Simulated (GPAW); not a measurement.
# LiHPd (P4/mmm) in GPAW: convergence with k mesh

Aim: find how far k mesh must go before the results for LiHPd settle, at r2SCAN. This setting moves, with any that are tied to it; all else stays.

Everything below comes from runs of GPAW 26.7.0. Logs are shortened: lines on timing, memory, paths and dates and some standing lists are left out, and cuts for length are marked. The log counts tension as positive stress, the text compression.

### Step 1. The structure

It takes space group P4/mmm (No. 123, tetragonal). The conventional cell has a = 2.779 Å, b = 2.779 Å, c = 3.904 Å, α = 90.00°, β = 90.00°, γ = 90.00°. Pd (site symmetry 4/mmm) is surrounded by 4 H at 1.97 Å. Li (site symmetry 4/mmm) has 2 H at 1.95 Å as nearest neighbours. H (site symmetry 4/mmm) is surrounded by 2 Li at 1.95 Å and 4 Pd at 1.97 Å.

The cell comes from a database or a generator and needn't be the stable form of this composition.

### Step 2. With k mesh 2 × 2 × 2

run.py

```python
from ase import Atoms
from ase.dft.bandgap import bandgap
from ase.io import write
from ase.units import GPa
from gpaw import GPAW, PW

atoms = Atoms(['Pd', 'Li', 'H'],
              cell=[[2.7794667, 0.0, 0.0],
                    [0.0, 2.7794667, 0.0],
                    [0.0, 0.0, 3.90431543]],
              scaled_positions=[[0.0, 0.0, 0.0],
                                [0.5, 0.5, 0.5],
                                [0.5, 0.5, 0.0]],
              pbc=True)

calc = GPAW(mode=PW(800),
            xc='MGGA_X_R2SCAN+MGGA_C_R2SCAN',
            kpts={'size': (2, 2, 2), 'gamma': True},
            occupations={'name': 'fermi-dirac', 'width': 0.05},
            nbands=20,
            convergence={'density': 1e-05, 'energy': 1e-05},
            maxiter=100,
            txt='gpaw.txt')
atoms.calc = calc
energy = atoms.get_potential_energy()
forces = atoms.get_forces()
stress = atoms.get_stress()
calc.write('gs.gpw')
write('result.traj', atoms)
print(f'Energy: {energy:.6f} eV')
print('Forces (eV/A):')
print(forces.round(4))
print('Stress (GPa):', (stress / GPa).round(3))
print('Fermi level:', round(calc.get_fermi_level(), 4), 'eV')
print(f'Gap: {bandgap(calc)[0]:.4f} eV, direct: {bandgap(calc, direct=True)[0]:.4f} eV')
```

Potentials or basis: GPAW PAW data sets (gpaw-data 1.2.1), pw.

Launch:

```sh
$ OMP_NUM_THREADS=1 python run.py
```

gpaw.txt:

```text
__  _  _
 | _ |_)|_||  |
 |__||  | ||/\| - 26.7.0

Input parameters:
  mode=PW(ecut=800.0),
  convergence={'density': 1e-05, 'energy': 1e-05},
  kpts=MonkhorstPack(size=(2, 2, 2), gamma=True),
  maxiter=100,
  nbands=20,
  occupations=Occupations(name='fermi-dirac', width=0.05),
  xc=XC(name='MGGA_X_R2SCAN+MGGA_C_R2SCAN')

Diagonalizing LCAO Hamiltonian
Converting LCAO to pw mode
   .------.
  /|      |
 * |      |
 | |      |
 | | Li   |
 | .------.
 |/  H   /
 Pd-----*

Atoms  # Å, Bohr magnetons
|   | symbol |        x |        y |        z |    initial magnetic moments |
|---|--------|----------|----------|----------|-----------------------------|
| 0 |     Pd | 0.000000 | 0.000000 | 0.000000 | ( 0.0000,  0.0000,  0.0000) |
| 1 |     Li | 1.389733 | 1.389733 | 1.952158 | ( 0.0000,  0.0000,  0.0000) |
| 2 |      H | 1.389733 | 1.389733 | 0.000000 | ( 0.0000,  0.0000,  0.0000) |

Unit cell  # Å
| periodic |        x |        y |        z |  lengths |    angles |
|----------|----------|----------|----------|----------|-----------|
|      yes | 2.779467 | 0.000000 | 0.000000 | 2.779467 | 90.000000 |
|      yes | 0.000000 | 2.779467 | 0.000000 | 2.779467 | 90.000000 |
|      yes | 0.000000 | 0.000000 | 3.904315 | 3.904315 | 90.000000 |

Number of symmetries: 16
Symmetry operations  # r_c * U_cc + t_c -> r_c
|    | kind |            matrix            |
|----|------|------------------------------|
|  0 |  E   |  1, 0, 0,  0, 1, 0,  0, 0, 1 |
|  1 |  σ   |  1, 0, 0,  0, 1, 0,  0, 0,-1 |
|  2 |  σ   |  1, 0, 0,  0,-1, 0,  0, 0, 1 |
|  3 |  C2  |  1, 0, 0,  0,-1, 0,  0, 0,-1 |
|  4 |  σ   |  0, 1, 0,  1, 0, 0,  0, 0, 1 |
|  5 |  C2  |  0, 1, 0,  1, 0, 0,  0, 0,-1 |
|  6 |  C4  |  0, 1, 0, -1, 0, 0,  0, 0, 1 |
|  7 |  S4  |  0, 1, 0, -1, 0, 0,  0, 0,-1 |
|  8 |  C4  |  0,-1, 0,  1, 0, 0,  0, 0, 1 |
|  9 |  S4  |  0,-1, 0,  1, 0, 0,  0, 0,-1 |
| 10 |  σ   |  0,-1, 0, -1, 0, 0,  0, 0, 1 |
| 11 |  C2  |  0,-1, 0, -1, 0, 0,  0, 0,-1 |
| 12 |  σ   | -1, 0, 0,  0, 1, 0,  0, 0, 1 |
| 13 |  C2  | -1, 0, 0,  0, 1, 0,  0, 0,-1 |
| 14 |  C2  | -1, 0, 0,  0,-1, 0,  0, 0, 1 |
| 15 |  i   | -1, 0, 0,  0,-1, 0,  0, 0,-1 |

BZ-sampling:
  Number of BZ points: 8
  Number of IBZ points: 6

  Monkhorst-Pack size: [2, 2, 2]
  Monkhorst-Pack shift: [0.25, 0.25, 0.25]

K-points  # in reciprocal-cell coordinates
|   |                                coordinates |     weight |
|---|--------------------------------------------|------------|
| 0 | (  0.00000000,   0.00000000,   0.00000000) | 0.12500000 |
| 1 | (  0.00000000,   0.00000000,   0.50000000) | 0.12500000 |
| 2 | (  0.50000000,   0.00000000,   0.00000000) | 0.25000000 |
| 3 | (  0.50000000,   0.00000000,   0.50000000) | 0.25000000 |
| 4 | (  0.50000000,   0.50000000,   0.00000000) | 0.12500000 |
| 5 | (  0.50000000,   0.50000000,   0.50000000) | 0.12500000 |

Plane wave coefficients: 1572
Cutoff: 800.0 eV

Spin-components: 1 (collinear spins)
Bands:           20
Projectors:      12
Spin-degeneracy: 2
Datatype:        complex128

Parallelization:
  kpt:    1
  domain: 1
  band:   1

Density:
  Valence electrons: 18.0
  Components: 1
  Grid points: [20 20 27]
  Charge: 0.0  # |e|

Potential:
  Grid points: [20 20 27]

species:
  Pd:
    name:    Palladium
    Z:       46.0
    valence: 16
    core:    30
    charge:  0.0  # [|e|]
    compensation charges:
      type: gauss
      rc: 0.38  # [Å]
      lmax: 2
    cutoffs:
      filter: 2.38  # [Å]
      core: 2.28  # [Å]
    projectors
    | kind |    occ | energy [eV] | rcut [Å] |
    |------|--------|-------------|----------|
    |   5s |  0.000 |      -3.315 |    1.228 |
    |   4p |  6.000 |     -51.209 |    1.360 |
    |   5p |  0.000 |      -0.314 |    1.360 |
    |   4d | 10.000 |      -4.047 |    1.228 |
    |    s |        |      23.896 |    1.228 |
    |    d |        |      23.165 |    1.228 |

    Using partial waves for Pd as LCAO basis

  Li:
    name:    Lithium
    Z:       3.0
    valence: 1
    core:    2
    charge:  0.0  # [|e|]
    compensation charges:
      type: gauss
      rc: 0.33  # [Å]
      lmax: 2
    cutoffs:
      filter: 1.91  # [Å]
      core: 2.55  # [Å]
    projectors
    | kind |    occ | energy [eV] | rcut [Å] |
    |------|--------|-------------|----------|
    |   2s |  1.000 |      -2.874 |    1.058 |
    |   2p |  0.000 |      -1.090 |    1.058 |
    |    s |        |      24.337 |    1.058 |

    Using partial waves for Li as LCAO basis

  H:
    name:    Hydrogen
    Z:       1.0
    valence: 1
    core:    0
    charge:  0.0  # [|e|]
    compensation charges:
      type: gauss
      rc: 0.15  # [Å]
      lmax: 2
    cutoffs:
      filter: 0.85  # [Å]
      core: 0.53  # [Å]
    projectors
    | kind |    occ | energy [eV] | rcut [Å] |
    |------|--------|-------------|----------|
    |   1s |  1.000 |      -6.494 |    0.476 |
    |    s |        |      20.717 |    0.476 |
    |    p |        |       0.000 |    0.476 |

    Using partial waves for H as LCAO basis

Reference energy: -137442.768701  # eV

eigensolver:
  PPCG
  Converge bands: occupied
  niter=2

density mixing:
  MSR1-Mixer
  Pratt-step length: 0.05
  Maximum mixing coefficient: 0.75
  Old densities: 10
  SVD Regularization: 0.005
  Good broyden scale: 1.0
  Trust region scale: 1.0
  Backstep threshold: 4.0
  History deletion threshold: 6.0
  Fourier metric: weight=20.0, sigma=0.015

occupation numbers:
  Fermi-Dirac:
    width: 0.0500  # eV

poisson solver:
  ecut: 6400.0  # eV

xc functional:
  name: MGGA_X_R2SCAN+MGGA_C_R2SCAN with 2 nearest neighbor stencil

convergence criteria:
- Maximum integral of absolute [dens]ity change: 1e-05 electrons / valence electron
- Maximum [total energy] change in last 3 cyles: 1e-05 eV / valence electron
- Maximum integral of absolute [eigenst]ate change: 4e-08 eV^2 / valence electron
maximum number of iterations: 100

SCF iterations
|iter     | |      energy | eigst |  dens |
|---------|-|-------------|-------|-------|
|iter:   1| |  -30.335392 | +0.48 |       |
|iter:   2| |  -24.495976 | -1.21 | -0.75 |
|iter:   3| |  -23.453461 | -1.37 | -0.93 |
|iter:   4| |  -23.366696 | -1.27 | -1.18 |
|iter:   5| |  -23.334204 | -2.51 | -1.65 |
|iter:   6| |  -23.330268 | -2.81 | -1.98 |
|iter:   7| |  -23.329643 | -4.04 | -2.44 |
|iter:   8| |  -23.329934 | -4.22 | -2.87 |
|iter:   9| |  -23.329917 | -5.69 | -3.39 |
|iter:  10| |  -23.329916c| -6.61 | -3.96 |
|iter:  11| |  -23.329917c| -7.41c| -4.58 |
|iter:  12| |  -23.329917c| -8.36c| -5.02c|

Converged in 12 steps
Energy contributions relative to reference atoms: (reference = -137442.768701)

Energy contributions:
  Kinetic:          16.279822
  Coulomb:         -18.192185
  Zero:             -0.239950
  External:          0.000000
  Xc:              -21.168938
  Entropy:          -0.017330
  Spinorbit:         0.000000
  ----------------------------
  Free energy:     -23.338582
  Extrapolated:    -23.329917

dipole moment: (-8.117146, -8.117146, -13.322832)  # |e|*Ang

Fermi level: 6.089
Eigenvalues  # (at kpt = [0.000, 0.000, 0.000])
| band index |      eig [eV] | occ [0-2] |
|------------|---------------|-----------|
|          0 |       -45.762 |     2.000 |
|          1 |       -45.762 |     2.000 |
|          2 |       -45.537 |     2.000 |
|          3 |        -3.730 |     2.000 |
|          4 |         1.079 |     2.000 |
|          5 |         1.655 |     2.000 |
[... 9 lines left out ...]
|         15 |        26.153 |     0.000 |
|         16 |        26.153 |     0.000 |
|        ... |               |           |
|         19 |        27.726 |     0.000 |

No gap
No difference between direct/indirect transitions

Forces  # eV/Ang
|        x |        y |       z |
|----------|----------|---------|
| -0.00000 |  0.00000 | 0.00000 |  # Pd   0
| -0.00000 | -0.00000 | 0.00000 |  # Li   1
| -0.00000 | -0.00000 | 0.00000 |  # H    2

Stress tensor  # eV/Ang^3
|         x |         y |         z |
|-----------|-----------|-----------|
| -0.045111 |  0.000000 |  0.000000 |
|  0.000000 | -0.045111 |  0.000000 |
|  0.000000 |  0.000000 | -0.051052 |

# Writing to gs.gpw (mode='')
```

It took 13 s on 1 thread of Arm Neoverse V1, shared host; peak memory 0.22 GiB.

What came out:

| Quantity | Value |
| --- | --- |
| Free energy | -23.3386 eV |
| Pressure | 7.5 GPa |
| Band gap on the k mesh | none (metal or under the smearing width) |

### Step 3. With k mesh 3 × 3 × 2

run.py: that of step 2 with these lines changed.

```diff
@@ -17,3 +17,3 @@
             xc='MGGA_X_R2SCAN+MGGA_C_R2SCAN',
-            kpts={'size': (2, 2, 2), 'gamma': True},
+            kpts={'size': (3, 3, 2), 'gamma': True},
             occupations={'name': 'fermi-dirac', 'width': 0.05},
```

Potentials or basis: GPAW PAW data sets (gpaw-data 1.2.1), pw.

Launch:

```sh
$ OMP_NUM_THREADS=1 python run.py
```

Run time: 13 s. Hardware: 1 thread of Arm Neoverse V1, shared host; peak memory 0.22 GiB.

Results:

- Free energy: -23.7235 eV
- Pressure: 4.2 GPa
- Band gap on the k mesh: none (metal or under the smearing width)

### Step 4. With k mesh 4 × 4 × 3

run.py: that of step 3 with these lines changed.

```diff
@@ -17,3 +17,3 @@
             xc='MGGA_X_R2SCAN+MGGA_C_R2SCAN',
-            kpts={'size': (3, 3, 2), 'gamma': True},
+            kpts={'size': (4, 4, 3), 'gamma': True},
             occupations={'name': 'fermi-dirac', 'width': 0.05},
```

Launch:

```sh
$ OMP_NUM_THREADS=1 python run.py
```

It took 22 s on 1 thread of Arm Neoverse V1, shared host; peak memory 0.22 GiB.

Results:

* Free energy: -23.7891 eV
* Pressure: 2.5 GPa
* Band gap on the k mesh: none (metal or under the smearing width)

### Step 5. With k mesh 5 × 5 × 4

run.py: that of step 4 with these lines changed.

```diff
@@ -17,3 +17,3 @@
             xc='MGGA_X_R2SCAN+MGGA_C_R2SCAN',
-            kpts={'size': (4, 4, 3), 'gamma': True},
+            kpts={'size': (5, 5, 4), 'gamma': True},
             occupations={'name': 'fermi-dirac', 'width': 0.05},
```

Launch:

```sh
$ OMP_NUM_THREADS=1 python run.py
```

It took 30 s on 1 thread of Arm Neoverse V1, shared host; peak memory 0.23 GiB.

The run converged. Its results:

```
Free energy            : -23.9146 eV
Pressure               : 0.7 GPa
Band gap on the k mesh : none (metal or under the smearing width)
```

### Step 6. With k mesh 6 × 6 × 4

run.py: that of step 5 with these lines changed.

```diff
@@ -17,3 +17,3 @@
             xc='MGGA_X_R2SCAN+MGGA_C_R2SCAN',
-            kpts={'size': (5, 5, 4), 'gamma': True},
+            kpts={'size': (6, 6, 4), 'gamma': True},
             occupations={'name': 'fermi-dirac', 'width': 0.05},
```

Potentials or basis: GPAW PAW data sets (gpaw-data 1.2.1), pw.

Launch:

```sh
$ OMP_NUM_THREADS=1 python run.py
```

Run time: 49 s. Hardware: 1 thread of Arm Neoverse V1, shared host; peak memory 0.24 GiB.

Results (log left out):

| Quantity | Value |
| --- | --- |
| Free energy | -23.9445 eV |
| Pressure | 0.6 GPa |
| Band gap on the k mesh | none (metal or under the smearing width) |

### Step 7. With k mesh 7 × 7 × 5

run.py: that of step 6 with these lines changed.

```diff
@@ -17,3 +17,3 @@
             xc='MGGA_X_R2SCAN+MGGA_C_R2SCAN',
-            kpts={'size': (6, 6, 4), 'gamma': True},
+            kpts={'size': (7, 7, 5), 'gamma': True},
             occupations={'name': 'fermi-dirac', 'width': 0.05},
```

Launch:

```sh
$ OMP_NUM_THREADS=1 python run.py
```

Run time: 51 s. Hardware: 1 thread of Arm Neoverse V1, shared host; peak memory 0.24 GiB.

It converged, with:

```yaml
Free_energy: -23.9068 eV
Pressure: 1.6 GPa
Band_gap_on_the_k_mesh: none (metal or under the smearing width)
```

### Step 8. With k mesh 9 × 9 × 6

run.py: that of step 7 with these lines changed.

```diff
@@ -17,3 +17,3 @@
             xc='MGGA_X_R2SCAN+MGGA_C_R2SCAN',
-            kpts={'size': (7, 7, 5), 'gamma': True},
+            kpts={'size': (9, 9, 6), 'gamma': True},
             occupations={'name': 'fermi-dirac', 'width': 0.05},
```

Launch:

```sh
$ OMP_NUM_THREADS=1 python run.py
```

It took 99 s on 1 thread of Arm Neoverse V1, shared host; peak memory 0.26 GiB.

Results (log left out):

| Item | Value |
| --- | --- |
| Free energy | -23.9155 eV |
| Pressure | 1.2 GPa |
| Band gap on the k mesh | none (metal or under the smearing width) |

### Step 9. With k mesh 10 × 10 × 8

run.py: that of step 8 with these lines changed.

```diff
@@ -17,3 +17,3 @@
             xc='MGGA_X_R2SCAN+MGGA_C_R2SCAN',
-            kpts={'size': (9, 9, 6), 'gamma': True},
+            kpts={'size': (10, 10, 8), 'gamma': True},
             occupations={'name': 'fermi-dirac', 'width': 0.05},
```

Potentials or basis: GPAW PAW data sets (gpaw-data 1.2.1), pw.

Launch:

```sh
$ OMP_NUM_THREADS=1 python run.py
```

Run time: 2.6 min. Hardware: 1 thread of Arm Neoverse V1, shared host; peak memory 0.3 GiB.

The run converged. Its results:

- Free energy: -23.9167 eV
- Pressure: 1.2 GPa
- Band gap on the k mesh: none (metal or under the smearing width)

### Step 10. Result

```csv
k mesh,"energy less the tightest run, at zero smearing (meV/atom)",pressure (GPa),SCF cycles,CPU time (s),peak memory (GiB)
2 × 2 × 2,195.03,7.54,12,13,0.22
3 × 3 × 2,67.90,4.16,13,13,0.22
4 × 4 × 3,43.08,2.52,12,22,0.22
5 × 5 × 4,0.83,0.73,11,30,0.23
6 × 6 × 4,-9.11,0.58,11,49,0.24
7 × 7 × 5,3.66,1.60,12,51,0.24
9 × 9 × 6,0.55,1.17,12,99,0.26
10 × 10 × 8,0.00,1.16,11,160,0.3
```

Against the tightest run, the energy stays within 1 meV/atom from 9 × 9 × 6 on; the pressure stays within 0.1 GPa from 9 × 9 × 6 on. Meshes of other sizes hit other points, so gaps and Fermi surfaces needn't settle smoothly. The tightest run that finished is the yardstick and may itself not be fully converged.

Caveats: the PAW data sets were made with another functional, which shifts forces and pressure a little.
